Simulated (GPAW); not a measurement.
Ti3AlN:

```xyz
5
Lattice="4.1170 0.0000 0.0000 0.0000 4.1170 0.0000 0.0000 0.0000 4.1170" Properties=species:S:1:pos:R:3 pbc="T T T"
Ti    0.0000    2.0585    2.0585
Ti    2.0585    0.0000    2.0585
Ti    2.0585    2.0585    0.0000
Al    0.0000    0.0000    0.0000
N     2.0585    2.0585    2.0585
```

The cell comes from a database or a generator and needn't be the stable form of this composition.

The cell isn't the ideal one: the cell as VASP's run set it.

Base run:

* Program: GPAW 26.7.0
* Functional: LDA
* Potentials or basis: the program's PAW data sets (release 1.2.1) made for this functional
* Cutoff: 800 eV
* Basis: pw
* k mesh: 7 × 7 × 7
* Occupations: gaussian, width 0.01 eV
* Spin: no spin polarisation

Its results: band gap on the k mesh none (metal or under the smearing width); pressure -7.9 GPa.

Q: The run is repeated on the same cell with these changes: functional from LDA to RPBE; occupations from gaussian, width 0.01 eV to gaussian, width 0.1 eV. What comes out?

A: Band gap on the k mesh none (metal or under the smearing width); pressure 4.9 GPa.

Wall times with 5 atoms in the input: LDA single point, 48 s; RPBE single point, 48 s. They ran on one thread of Arm Neoverse V2. This isn't a like-for-like benchmark. The hosts were shared with other jobs, which can slow a run.
